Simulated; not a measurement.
**Ga2Se3: moving Ga off its site**

Ga2Se3, Cc, a = 6.806 Å, b = 11.982 Å, c = 6.768 Å, β = 108.6°. The structure is a COD entry; whether it is the stable form wasn't checked. The program: PBE, PAW, 420 eV, Γ-centred 6×6×4 mesh on 10 atoms, Gaussian smearing 0.05 eV; no spin polarisation.

```yaml
crystal:
  lattice:
    - [3.40296, -5.99107, -0.01139]
    - [3.40296, 5.99107, -0.01139]
    - [-2.13834, 0.00000, 6.42082]
  atoms:
    - { symbol: Ga, position: [0.21767, 0.71903, 0.99478] }
    - { symbol: Ga, position: [0.71903, 0.21767, 0.49478] }
    - { symbol: Ga, position: [0.58628, 0.41549, 0.99885] }
    - { symbol: Ga, position: [0.41549, 0.58628, 0.49885] }
    - { symbol: Se, position: [0.61384, 0.09841, 0.10774] }
    - { symbol: Se, position: [0.09841, 0.61384, 0.60774] }
    - { symbol: Se, position: [0.25966, 0.41497, 0.11329] }
    - { symbol: Se, position: [0.41497, 0.25966, 0.61329] }
    - { symbol: Se, position: [0.95351, 0.78073, 0.13774] }
    - { symbol: Se, position: [0.78073, 0.95351, 0.63774] }
```

Atom 1 (Ga) moves by x along the unit vector (0.707, -0.707, 0.000), with its periodic images; all else is held. y is the free energy of the cell over the start, F the force along the path summed over the moved atoms.

```tsv
x (Å)	y (meV)	F (eV/Å)
-0.100	?	?
-0.060	17.35	0.59
-0.020	1.83	0.19
0.000	0.00	0.00
0.040	7.53	-0.37
0.080	29.17	-0.71
0.100	45.01	-0.87
```

Q: Fit y = c2 x² + c3 x³ + c4 x⁴ to the energies of the other rows, give the force constant, and predict energy and force of the missing row.

A: Least squares on the rows shown. y = 4746.1 x² − 1681.0 x³ − 7790.4 x⁴. The force constant is 2 c2 = 9.49 eV/Å² (for all images moving together, not for a lone atom). The force −dy/dx at the missing row is 0.97 eV/Å (computed 1.03). At x = -0.100 the fit asked for gives 48.36 meV. The run gave 49.73 meV, so the fit is 1.37 meV too low, 2.8 % of the span of the series, against an rms of 0.05 meV on the fitted rows. The row lies outside the fitted range. With a term in x⁵ added, a fit to the same known rows predicts 47.49 meV, further off still.

Cost: 7 runs of about 19 core-minutes in all, on Intel Xeon Processor @ 2.70GHz (shared hosts).